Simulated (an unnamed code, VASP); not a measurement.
# B27P27O (start site: O_i (void)) in two plane-wave programs

One calculation is typed for both programs; each brings its own data sets. How far apart do they land? Of the first pair: The structure shown is the start of the unnamed-code relaxation below; VASP solves that cell, so the two are compared at the walk's first step.

Method: plane waves, with VASP 6.6.1 beside it; r2SCAN, in the unnamed code.

**1. The structure**

The cell holds 55 atoms: 27 B, 27 P and 1 O. Its edges and angles: a = 9.623 Å, b = 9.623 Å, c = 9.623 Å, α = 60.0°, β = 60.0°, γ = 60.0°. It derives from BP (BP (F-43m)). Nearest the centre at fractional (0.750, 0.083, 0.750): O55 at 0.05 Å, B21 at 1.95 Å, B3 at 1.97 Å, B24 at 1.97 Å, B19 at 1.99 Å, P47 at 2.22 Å, P38 at 2.25 Å, P39 at 2.26 Å. The cell carries charge −2.

Structure file:

```
B P O
1.0
     0.00000    6.80456    6.80456
     6.80456    0.00000    6.80456
     6.80456    6.80456    0.00000
B P O
27 27 1
Direct
  0.00044 0.99493 0.99937
  0.99938 0.00383 0.33584
  0.00079 0.00223 0.66047
  0.99551 0.33099 0.00184
  0.99763 0.33369 0.33915
  0.00496 0.33316 0.66128
  0.99999 0.67156 0.99455
  0.00599 0.66583 0.33218
  0.00541 0.66676 0.66173
  0.33167 0.99908 0.00614
  0.33872 0.00028 0.32840
  0.33251 0.99998 0.67223
  0.33034 0.33904 0.99655
  0.33603 0.33698 0.32758
  0.33835 0.33531 0.66369
  0.32704 0.66784 0.00261
  0.33933 0.66611 0.33181
  0.33135 0.67278 0.66605
  0.66060 0.00234 0.00340
  0.66047 0.00331 0.33527
  0.67255 0.99969 0.66250
  0.66645 0.33906 0.99551
  0.66952 0.32951 0.32990
  0.66045 0.33418 0.66902
  0.66177 0.66459 0.00266
  0.66705 0.66913 0.32723
  0.66671 0.66468 0.66273
  0.25495 0.25094 0.24468
  0.25187 0.25506 0.58050
  0.24365 0.25181 0.91901
  0.24603 0.58004 0.25437
  0.24603 0.58127 0.58354
  0.24459 0.58571 0.92088
  0.24740 0.91855 0.25501
  0.25123 0.91041 0.58528
  0.25140 0.92189 0.91456
  0.58953 0.24801 0.24908
  0.58069 0.25182 0.58840
  0.58379 0.24432 0.92127
  0.58677 0.58637 0.24432
  0.58952 0.58202 0.58194
  0.58512 0.57995 0.91311
  0.58326 0.91319 0.25600
  0.58022 0.91371 0.58929
  0.58164 0.91366 0.91508
  0.91214 0.25571 0.24973
  0.91290 0.24717 0.58887
  0.91994 0.25404 0.91270
  0.91706 0.57721 0.25296
  0.91269 0.58925 0.58157
  0.91360 0.58911 0.91725
  0.91457 0.92190 0.25137
  0.92094 0.91660 0.57757
  0.91349 0.91395 0.92271
  0.74645 0.08939 0.74962
```

**2. The unnamed code: relaxation, r2SCAN**

The unnamed code runs on its PAW soft_1 files.

The two programs are compared at the cell with which this relaxation starts, whose forces are those of its first step.

input.yaml reads:

```yaml
crystal:
  lattice:
    - [0.0, 2.26818541, 2.26818541]
    - [2.26818541, 0.0, 2.26818541]
    - [2.26818541, 2.26818541, 0.0]
  atoms:
    - { symbol: B, position: [0.0, 0.0, 0.0] }
    - { symbol: P, position: [0.75, 0.75, 0.75] }
  supercell: [3, 3, 3]
  defects: [{ interstitial: { symbol: O, position: [0.75, 0.083333, 0.75] } }]
total_charge: -2
basis:
  ecutwfc: 500
  xc_grid: 2
hamiltonian:
  xc: r2scan
  pseudopotentials: { kind: paw, paw: { folder: soft_1 } }
kpoints:
  mp_grid: { grid: [2, 2, 2], shift: [0.5, 0.5, 0.5] }
scf:
  occupations: { method: fixed }
  max_iter: 100
output:
  forces: true
  charged_corrections: { epsilon: 9.31, static_epsilon: 9.42 }
relax:
  f_tol: 0.02
  max_steps: 80
  random_displacement: { amplitude: 0.05, seed: 9500 }
checkpoint:
  write: "../qm2.relax.run"
  compress: false
  write_wavefunctions: true
  write_every: 100000
```

Command:

```bash
$ dft run input.yaml --threads 4 --pin off --max-ram 7536MiB --backend cpu --events-out ev --progress --plain --runs-dir out
```

Numbers of over 12 decimals in the logs are rounded to 6 here.

The program printed:

```text
Engine: dft, aarch64-unknown-linux-gnu
Pseudopotentials: kind: paw
Pseudopotential: B, paw, valence charge 3, recommended cutoff 500 eV (meta_gga), soft_1/B.paw
Pseudopotential: P, paw, valence charge 5, recommended cutoff 500 eV (meta_gga), soft_1/P.paw
Pseudopotential: O, paw, valence charge 6, recommended cutoff 500 eV (meta_gga), soft_1/O.paw
Functional definition: r2SCAN
  parameter k0 = 0.174
  parameter k1 = 0.065
  parameter a1 = 4.9479
  exchange = r2scan_x(k0 = k0, k1 = k1, a1 = a1)
  correlation = r2scan_c
Crystal: 55 atoms, lattice volume = 630.129 Å³
Basis set: ecut = 500 eV, 16049 PW (Γ), exchange–correlation on 144×144×144 points (8 copies of the dense FFT grid, shifted against one another)
Bands: 167, of which v1, the nominal top of the filled ones, is band 112 counted from 1 (111 counted from 0)
Symmetry: 1 space group operations
k-points: 4 of 8 (time reversal used)
Non-local potential: B, projectors of the file, l = 0: 2, l = 1: 2, l = 2: 1
Non-local potential: P, projectors of the file, l = 0: 2, l = 1: 2, l = 2: 1
Non-local potential: O, projectors of the file, l = 0: 2, l = 1: 2, l = 2: 1
PAW form: soft (Blöchl's): semilocal exchange-correlation on the pseudo side does not see the compensation charge
PAW frozen core: B, regenerated for the run's functional (the file was generated under x = pbe(κ = 0.804, μ = 0.219515), c = pbe(β = 0.066725))
PAW frozen core: P, regenerated for the run's functional (the file was generated under x = pbe(κ = 0.804, μ = 0.219515), c = pbe(β = 0.066725))
PAW frozen core: O, regenerated for the run's functional (the file was generated under x = pbe(κ = 0.804, μ = 0.219515), c = pbe(β = 0.066725))
PAW one-centre angular grid: B, 302 points (default); XC on 223 of its mesh's 2233 points in the sphere
PAW one-centre angular grid: P, 302 points (default); XC on 160 Gauss nodes
PAW one-centre angular grid: O, 302 points (default); XC on 160 Gauss nodes
Initial density: superposition of atomic densities (chi_scale 0.1, normalization cell, long waves kept (reshape's long-wave potential 0.47 eV rms))
Initial wavefunctions: pseudopotential atomic-orbital guess
Functional: x = r2scan, c = r2scan; τ floored in thin density (d = 2e-4 eV/Å³)
SCF iter   1: F=—  HF=-25307.015895 eV  |F-HF|=—  |Δ(HF+E_count)|=         —  Δρ=1.21e-1  dr2=1.71e2  dr2_τ=8.13e0  ethr=3.10e-3  ⟨swp⟩=6.0  Hψ=2428  notcnv=0  defer=205
preconditioner: auto → Resta (q_TF=auto, 2.296 Å⁻¹)  ε∞=4.6  [insulator: Δε(μ)=0.062 eV  Ē_g=11.636 eV  n_scr=136 (ndim 8)  ℏωp=22.1 eV  f_vac=0.000  ε∞_Penn≈4.6]
SCF iter   2: F=—  HF=-25302.743739 eV  |F-HF|=—  |Δ(HF+E_count)|=    4.27e0  Δρ=1.00e-1  dr2=6.52e1  dr2_τ=7.42e0  ethr=3.10e-3  ⟨swp⟩=4.8  Hψ=1842  notcnv=0  defer=198
SCF iter   3: F=—  HF=-25290.328037 eV  |F-HF|=—  |Δ(HF+E_count)|=    1.24e1  Δρ=4.19e-2  dr2=1.27e1  dr2_τ=1.82e-1  ethr=3.10e-3  ⟨swp⟩=4.0  Hψ=1297  notcnv=0  defer=203
SCF iter   4: F=—  HF=-25291.279996 eV  |F-HF|=—  |Δ(HF+E_count)|=   9.52e-1  Δρ=5.91e-2  dr2=4.06e1  dr2_τ=1.39e0  ethr=3.10e-3  ⟨swp⟩=5.0  Hψ=1266  notcnv=0  defer=201  recentre
SCF iter   5: F=—  HF=-25289.771688 eV  |F-HF|=—  |Δ(HF+E_count)|=    1.51e0  Δρ=2.47e-2  dr2=5.53e0  dr2_τ=1.02e-1  ethr=3.10e-3  ⟨swp⟩=4.0  Hψ=1237  notcnv=0  defer=200
SCF iter   6: F=—  HF=-25289.078849 eV  |F-HF|=—  |Δ(HF+E_count)|=   6.93e-1  Δρ=1.24e-2  dr2=1.75e0  dr2_τ=3.31e-2  ethr=2.47e-3  ⟨swp⟩=2.0  Hψ=726  notcnv=0  defer=207
SCF iter   7: F=—  HF=-25288.822940 eV  |F-HF|=—  |Δ(HF+E_count)|=   2.56e-1  Δρ=4.16e-3  dr2=2.40e-1  dr2_τ=4.32e-3  ethr=7.81e-4  ⟨swp⟩=3.0  Hψ=785  notcnv=0  defer=212
SCF iter   8: F=—  HF=-25288.801235 eV  |F-HF|=—  |Δ(HF+E_count)|=   2.17e-2  Δρ=2.57e-3  dr2=8.86e-2  dr2_τ=2.37e-3  ethr=1.07e-4  ⟨swp⟩=2.5  Hψ=561  notcnv=0  defer=212
SCF iter   9: F=—  HF=-25288.788940 eV  |F-HF|=—  |Δ(HF+E_count)|=   1.23e-2  Δρ=2.34e-4  dr2=4.20e-4  dr2_τ=3.37e-5  ethr=3.95e-5  ⟨swp⟩=3.0  Hψ=957  notcnv=0  defer=212
SCF iter  10: F=—  HF=-25288.788679 eV  |F-HF|=—  |Δ(HF+E_count)|=   2.62e-4  Δρ=3.94e-5  dr2=1.18e-5  dr2_τ=5.49e-7  ethr=1.88e-7  ⟨swp⟩=3.0  Hψ=1158  notcnv=0  defer=212
SCF iter  11: F=-25288.788672 eV  HF=-25288.788679 eV  |F-HF|=6.55e-6  |Δ(HF+E_count)|=   9.01e-8  Δρ=2.69e-5  dr2=7.43e-6  dr2_τ=3.33e-7  ethr=4.46e-9  ⟨swp⟩=6.0  Hψ=1986  notcnv=0
SCF 1 converged in 11 iterations: F = -25288.788672 eV  dr2 = 7.43e-6
  greatest PAW one-centre occupation: 0.899 electrons in one spin orbital (limit 2), on the O atom at site 54 (counted from 0), in its partial waves of l = 0
relax step   1: F+E_penalty+E_count = -25288.78867223 eV  Δ(F+E_penalty+E_count) = +0.000e0 eV  max|allowed force component| = 1.926e0 eV/Å  Δτ_max = 0.0000 Å  (11 SCF iters, dr2 threshold 1.00e-5 eV, accepted)
Initial density: handed on by an earlier stage of this run
[...]
k-point 2: bands = [... 108 lower, 8.2964, 8.5601, 8.6782, 11.0995, 11.6546, 11.9070, 11.9953, 12.0427, ... 51 higher]
  k-point 3: bands = [... 108 lower, 8.2734, 8.5553, 8.6806, 11.0984, 11.6563, 11.9061, 11.9952, 12.0439, ... 51 higher]
--- Relaxed structure (27 steps of the walk, 27 accepted, 0 SCFs on fresh bases) ---
  F+E_penalty+E_count = -25294.32842600 eV   max|allowed force component| = 1.868e-2 eV/Å
  atoms:
    - { symbol: B, position: [0.00371401, -0.00248088, -0.000326361] }
    - { symbol: P, position: [0.243452, 0.245920, 0.260288] }
    - { symbol: B, position: [0.00295183, -0.00178939, 0.331565] }
    - { symbol: P, position: [0.252709, 0.247497, 0.583905] }
    - { symbol: B, position: [3.152894338682977e-5, -0.00119566, 0.667811] }
    - { symbol: P, position: [0.256540, 0.248446, 0.915311] }
    - { symbol: B, position: [0.00667195, 0.330855, -0.00489886] }
    - { symbol: P, position: [0.252229, 0.581060, 0.249210] }
    - { symbol: B, position: [-0.000220904, 0.331974, 0.332226] }
    - { symbol: P, position: [0.254063, 0.580549, 0.581605] }
    - { symbol: B, position: [0.00259995, 0.331479, 0.664671] }
    - { symbol: P, position: [0.253896, 0.578191, 0.918865] }
    - { symbol: B, position: [0.00400073, 0.665163, -0.00135114] }
    - { symbol: P, position: [0.252824, 0.914229, 0.249228] }
    - { symbol: B, position: [0.00321492, 0.664642, 0.331772] }
    - { symbol: P, position: [0.250510, 0.911557, 0.587747] }
    - { symbol: B, position: [0.00385669, 0.665062, 0.664790] }
    - { symbol: P, position: [0.253057, 0.914425, 0.917043] }
    - { symbol: B, position: [0.337257, -0.00128045, -0.000704806] }
    - { symbol: P, position: [0.584282, 0.245916, 0.245358] }
    - { symbol: B, position: [0.333945, -0.00467179, 0.338032] }
    - { symbol: P, position: [0.591001, 0.252348, 0.553972] }
    - { symbol: B, position: [0.336068, -0.00257037, 0.667408] }
    - { symbol: P, position: [0.565449, 0.227477, 0.973036] }
    - { symbol: B, position: [0.323152, 0.330457, 0.019036] }
    - { symbol: P, position: [0.586376, 0.582344, 0.243732] }
    - { symbol: B, position: [0.333912, 0.331123, 0.334727] }
    - { symbol: P, position: [0.587593, 0.585125, 0.575666] }
    - { symbol: B, position: [0.340889, 0.331569, 0.661872] }
    - { symbol: P, position: [0.586455, 0.580678, 0.914102] }
    - { symbol: B, position: [0.336185, 0.665068, -0.000343863] }
    - { symbol: P, position: [0.584641, 0.905854, 0.259125] }
    - { symbol: B, position: [0.336848, 0.664353, 0.331535] }
    - { symbol: P, position: [0.586166, 0.914329, 0.583635] }
    - { symbol: B, position: [0.337885, 0.661074, 0.667721] }
    - { symbol: P, position: [0.587007, 0.918337, 0.914926] }
    - { symbol: B, position: [0.669357, -0.014249, 0.017459] }
    - { symbol: P, position: [0.920670, 0.247721, 0.244084] }
    - { symbol: B, position: [0.669758, -0.00441299, 0.334427] }
    - { symbol: P, position: [0.922771, 0.248460, 0.577103] }
    - { symbol: B, position: [0.670324, 0.0024389, 0.661668] }
    - { symbol: P, position: [0.919084, 0.247836, 0.914375] }
    - { symbol: B, position: [0.670387, 0.332012, -0.00150472] }
    - { symbol: P, position: [0.919494, 0.580875, 0.248569] }
    - { symbol: B, position: [0.671682, 0.333217, 0.314295] }
    - { symbol: P, position: [0.919827, 0.581174, 0.581846] }
    - { symbol: B, position: [0.679264, 0.341287, 0.623853] }
    - { symbol: P, position: [0.920384, 0.581730, 0.914299] }
    - { symbol: B, position: [0.669511, 0.668349, -0.00522965] }
    - { symbol: P, position: [0.919677, 0.913606, 0.249213] }
    - { symbol: B, position: [0.670699, 0.662193, 0.331078] }
    - { symbol: P, position: [0.919339, 0.915240, 0.581613] }
    - { symbol: B, position: [0.670201, 0.664266, 0.664288] }
    - { symbol: P, position: [0.917105, 0.915081, 0.918732] }
    - { symbol: O, position: [0.591751, 0.260010, 0.787883] }
```

Run time: 9.9 min. Hardware: 4 threads of Arm Neoverse V1, shared host; peak memory 3.1 GiB.

**3. VASP: single point, r2SCAN, start cell, pair 1**

The same cell, functional and mesh now go to VASP, with its own data sets.

Lines of VASP's logs that name or quote its potential files are left out.

INCAR reads:

```
SYSTEM = B27P27O
PREC = Accurate
ENCUT = 580
EDIFF = 1E-06
NELM = 120
ISMEAR = 0
SIGMA = 0.01
LREAL = Auto
ALGO = Normal
METAGGA = R2SCAN
LASPH = .TRUE.
NELECT = 224
NBANDS = 152
LORBIT = 11
LWAVE = .FALSE.
LCHARG = .FALSE.
ISIF = 2
ISYM = 0
GGA_COMPAT = .FALSE.
LMIXTAU = .TRUE.
KPAR = 4
```

POSCAR reads:

```
B27P27O
1.0
    0.0000000000      6.8045562257      6.8045562257
    6.8045562257      0.0000000000      6.8045562257
    6.8045562257      6.8045562257      0.0000000000
B P O
27 27 1
Direct
    0.0004405871      0.9949285451      0.9993695401
    0.9993814439      0.0038314034      0.3358360081
    0.0007919694      0.0022292416      0.6604745190
    0.9955097733      0.3309871982      0.0018436177
    0.9976296030      0.3336945753      0.3391454819
    0.0049599855      0.3331589048      0.6612814048
    0.9999940481      0.6715567259      0.9945451990
    0.0059949538      0.6658303422      0.3321768423
    0.0054085820      0.6667598664      0.6617251516
    0.3316664489      0.9990792934      0.0061425020
    0.3387206930      0.0002848092      0.3283993733
    0.3325149980      0.9999767803      0.6722336988
    0.3303413809      0.3390395234      0.9965456234
    0.3360264688      0.3369821519      0.3275819798
    0.3383482219      0.3353070243      0.6636864110
    0.3270449867      0.6678445808      0.0026083993
    0.3393314602      0.6661123591      0.3318134093
    0.3313523947      0.6727768642      0.6660529871
    0.6605962756      0.0023430624      0.0033977969
    0.6604722411      0.0033121190      0.3352735174
    0.6725467978      0.9996896932      0.6625016166
    0.6664502209      0.3390560565      0.9955093324
    0.6695191206      0.3295103201      0.3298962380
    0.6604500501      0.3341824837      0.6690173979
    0.6617698275      0.6645872045      0.0026649791
    0.6670507009      0.6691278386      0.3272341246
    0.6667118839      0.6646779525      0.6627319035
    0.2549518209      0.2509367170      0.2446831130
    0.2518702827      0.2550640251      0.5805022942
    0.2436455729      0.2518092206      0.9190127604
    0.2460316947      0.5800440718      0.2543668452
    0.2460287555      0.5812703090      0.5835433448
    0.2445940550      0.5857075565      0.9208784221
    0.2474029818      0.9185546115      0.2550146464
    0.2512274781      0.9104077172      0.5852773301
    0.2514003035      0.9218862027      0.9145562611
    0.5895283788      0.2480135286      0.2490814895
    0.5806870968      0.2518239167      0.5883988415
    0.5837895769      0.2443217375      0.9212659565
    0.5867721373      0.5863729930      0.2443170348
    0.5895184589      0.5820161328      0.5819375090
    0.5851175842      0.5799457553      0.9131066441
    0.5832569926      0.9131922485      0.2559950924
    0.5802154276      0.9137068302      0.5892912582
    0.5816414574      0.9136551736      0.9150812769
    0.9121448621      0.2557120468      0.2497294377
    0.9128974461      0.2471749728      0.5888735234
    0.9199370675      0.2540444142      0.9127027971
    0.9170614942      0.5772147910      0.2529620511
    0.9126903054      0.5892518729      0.5815662872
    0.9136036640      0.5891122605      0.9172487217
    0.9145686792      0.9218997965      0.2513728953
    0.9209446277      0.9166019492      0.5775652915
    0.9134912394      0.9139451999      0.9227068293
    0.7464531604      0.0893937062      0.7496167760
```

KPOINTS reads:

```
Points of the shifted mesh
8
Reciprocal
 0.2500000000  0.2500000000  0.2500000000 1
 0.2500000000  0.2500000000  0.7500000000 1
 0.2500000000  0.7500000000  0.2500000000 1
 0.2500000000  0.7500000000  0.7500000000 1
 0.7500000000  0.2500000000  0.2500000000 1
 0.7500000000  0.2500000000  0.7500000000 1
 0.7500000000  0.7500000000  0.2500000000 1
 0.7500000000  0.7500000000  0.7500000000 1
```

Potentials, in the order of the species: B, P and O (PBE family, release 64).

Command:

```bash
$ mpirun -np 8 vasp_std
```

The program printed:

```text
[banner, memory and clock lines left out]
running    8 mpi-ranks, on    1 nodes
[...]
|                                                                             |
|           W    W    AA    RRRRR   N    N  II  N    N   GGGG   !!!           |
|           W    W   A  A   R    R  NN   N  II  NN   N  G    G  !!!           |
|           W    W  A    A  R    R  N N  N  II  N N  N  G       !!!           |
|           W WW W  AAAAAA  RRRRR   N  N N  II  N  N N  G  GGG   !            |
|           WW  WW  A    A  R   R   N   NN  II  N   NN  G    G                |
|           W    W  A    A  R    R  N    N  II  N    N   GGGG   !!!           |
|                                                                             |
|     For optimal performance we recommend to set                             |
|       NCORE = 2 up to number-of-cores-per-socket                            |
|     NCORE specifies how many cores store one orbital (NPAR=cpu/NCORE).      |
|     This setting can greatly improve the performance of VASP for DFT.       |
[...]
DAV:   5    -0.506242825141E+03   -0.51652E-01   -0.51528E-01  3024   0.142E+00BRMIX: very serious problems
 the old and the new charge density differ
 old charge density:   222.00000 new  224.00000
BRMIX: very serious problems
 the old and the new charge density differ
 old charge density:   222.00000 new  224.00000
BRMIX: very serious problems
 the old and the new charge density differ
 old charge density:   222.00000 new  224.00000
BRMIX: very serious problems
 the old and the new charge density differ
 old charge density:   222.00000 new  224.00000
    0.427E+01
DAV:   6    -0.471431649721E+03    0.34811E+02   -0.38904E+01  2952   0.173E+01    0.263E+01
DAV:   7    -0.446934962929E+03    0.24497E+02   -0.10904E+01  2856   0.795E+00    0.892E+00
DAV:   8    -0.449666108693E+03   -0.27311E+01   -0.66295E+00  2744   0.621E+00    0.265E+00
DAV:   9    -0.448786218081E+03    0.87989E+00   -0.13532E+00  2856   0.362E+00    0.132E+00
[...]
DAV:  18    -0.449432930703E+03   -0.84377E-04   -0.14742E-04  2592   0.489E-02    0.101E-02
DAV:  19    -0.449432942994E+03   -0.12291E-04   -0.97849E-06  2768   0.132E-02    0.860E-03
DAV:  20    -0.449432943606E+03   -0.61182E-06   -0.33080E-06  2128   0.516E-03
   1 F= -.44943294E+03 E0= -.44943294E+03  d E =-.132673E-12
```

OUTCAR, selected parts (step 3):

```text
  Total       35.8734651     36.0911145     35.8127599     -3.6570691     -0.4342047      1.1661452
  in kB       91.2125282     91.7659277     91.0581781     -9.2985308     -1.1040169      2.9650620
  external PRESSURE =      91.3455447 kB  Pullay stress =       0.0000000 kB

 POSITION                                       TOTAL-FORCE (eV/Angst)
 -----------------------------------------------------------------------------------
     13.57031      6.80326      6.77305         0.914908      0.258040      0.689165
      2.31129      9.08556      6.82642        -0.657695     -0.518076      0.057688
      4.50940      4.49963      0.02056         0.287014      1.054561     -0.628346
      2.26477      6.78655      9.02622         0.731510      0.079428      1.129959
      4.57838      9.09616      9.05907        -0.640201      0.241340      0.192639
      6.76672      4.53348      2.30075         0.669936     -0.371478      0.143575
     11.33708     13.57195     11.37416         0.544703      1.108860     -0.993056
      6.79100      2.30111      4.57147         0.876643     -1.141815     -0.944596
      9.03975      4.53955      4.57381         0.607707     -0.740436     -0.771491
      6.84009      2.29864      9.05513        -0.319024     -0.417040      0.071128
      2.23655      4.53946      2.30678         0.809326      0.509565     -0.591493
     11.37865      6.83687      9.06702        -0.723687     -0.877800      0.307458
      9.08806      9.02888      4.55484        -0.013288      0.672342     -0.221815
      4.52206      4.51556      4.57952        -0.247878      0.767379     -0.508689
[...]
-----------------------------------------------------------------------------------
    total drift:                               -0.017100     -0.000265     -0.007208

  FREE ENERGIE OF THE ION-ELECTRON SYSTEM (eV)
  ---------------------------------------------------
  free  energy   TOTEN  =      -449.4329436062 eV

  energy  without entropy=     -449.4329436062  energy(sigma->0) =     -449.43294361

[... 2 further parts left out ...]
```

The gap is read on the k-mesh alone, so it is an upper bound where the band edges lie off the mesh.

(Part 1 of 2 ends here.)

[Lines on the potential files, build, host, timing and source positions are cut from VASP's logs without a mark.]

[Logs are printed without paths, hosts, clocks, repeated set-up lines and the standing remarks that a program may print on its own settings, such as how far it seeks lower states.]

[Hosts, paths, dates, database ids (printed as entryN), source tags and the programs' standing remarks are cut or masked in the printed files.]

[VASP runs that did not converge can be left out without a line of their own.]
